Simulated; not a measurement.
Trial structures of InGaAs2: starts and ends

Theory: DFT PBE, scalar-relativistic, plane waves, PAW. All cells share a 420 eV cutoff and Γ-centred k meshes spaced at most about 0.3 Å⁻¹ (about 0.25 or finer for metals, 2π included). No spin polarisation in the final relaxations.

Each guess was relaxed in cell and atoms at zero pressure, within the symmetry of its start. These are static total energies at zero pressure. Coordination counts As atoms around Ga and In (those within 1.25 times the shortest such distance or 1.15 times the sum of covalent radii, 1.27 where that leaves under three; a plus sign parts nearer from farther groups; the shortest distance is added where it exceeds 1.18 times the sum of covalent radii).

```csv
guess,made from,start group,V start (Å³/atom),end group,V end (Å³/atom),coordination at the end,gap on mesh (eV),E over the lowest end (meV/atom)
1,a Materials Project cell,P-4m2,26.6,P-4m2,26.6,"In 4, Ga 4",0,0
2,random cell,P3m1,23.4,?,?,?,?,?
3,a Materials Project cell,R3m,26.7,R3m,26.7,"In 4, Ga 4",0,9
4,random cell,P4/mmm,23.5,P4/mmm,21.7,"In 8, Ga 4",0,408
5,random cell,P4mm,26.8,P4/mmm,22.3,"In 4, Ga 4",0,382
6,random cell,P6mm,23.3,P6mm,27.9,"In 6 from 3.2 Å, Ga 6 from 3.0 Å",0,560
```

Guess 2 as it starts:

```
In Ga As
1.0
     3.51195    0.00000    0.00000
    -1.75598    3.04144    0.00000
     0.00000    0.00000    8.77339
In Ga As
1 1 2
Direct
  0.00000 0.00000 0.08194
  0.66667 0.33333 0.91820
  0.00000 0.00000 0.77842
  0.00000 0.00000 0.49908
```

Question: Predict the end of this guess and its energy over the lowest end.

Answer: It ends in space group P3m1 (No. 156), with a = 3.769 Å, c = 8.668 Å, 26.7 Å³/atom and no gap. It lies 0.53 eV/atom over the lowest end, above guess 4 and below guess 6. Counting As atoms around Ga and In, this end has In 1+1, Ga 3 and the lowest (guess 1) has In 4, Ga 4. This end holds As–As pairs (shortest 2.40 Å); in the lowest (guess 1) the shortest As–As distance is 4.06 Å.

```
In Ga As
1.0
     3.76934    0.00000    0.00000
    -1.88467    3.26435    0.00000
     0.00000    0.00000    8.66807
In Ga As
1 1 2
Direct
  0.00000 0.00000 0.14486
  0.66667 0.33333 0.89367
  0.00000 0.00000 0.75807
  0.00000 0.00000 0.48103
```

Formation energies are uncorrected and refer to the elements' standard structures at the same level.

Question: Is the lowest end bound against the elements?

Answer: Yes: its formation energy is −0.28 eV/atom. A negative formation energy is needed for stability but isn't enough: competing phases decide.

For metals, differences of a few meV/atom aren't resolved. The zero gap of P-4m2, R3m may come from the functional, which often closes small gaps. The reference form of As is held partly by dispersion forces, which this level lacks. Cells relaxed within their symmetry can be saddle points. Some structure types and database cells were kept out of the candidates from the start, so a known form may be missing.

The two low-lying ends both keep Ga and In fourfold coordinated by As, as expected for a III-V compound whose valence electrons fill sp³ bonding states. They probably differ mainly in cation order: P-4m2 allows each As two Ga and two In neighbours, while R3m gives unequal As environments that accommodate the Ga–As and In–As length mismatch less well.

Guess 2 cannot reach such a network. Symmetry pins both As atoms to the threefold axis that carries In, so In meets As only above and below, at stretched distances, while an As–As bond replaces heteropolar bonding. Its high energy thus reflects a trapped arrangement. Coordination number alone does not set the energy, since guess 5 also has fourfold cations yet lies 382 meV/atom up; its P4/mmm symmetry suggests non-tetrahedral geometry.

Ordered or disordered, InGaAs2 is known as a direct-gap semiconductor, so the metallic result for the tetrahedral ends is most likely an artefact of PBE placing the s-like conduction minimum too low relative to the As p valence states.

Cost: 6 of the runs behind this (PBE cell relaxation; inputs of 4 atoms) needed 4.1 to 24 min of wall time each (median 4.9 min), on one thread of Intel Xeon Platinum 8259CL (Skylake/Cascade Lake). Launch command: `dft run input.yaml --threads 1 --pin off --max-ram 2560MiB --backend cpu --events-out ev --progress --plain --runs-dir out`. The hosts were shared with other jobs. The program was a development build.
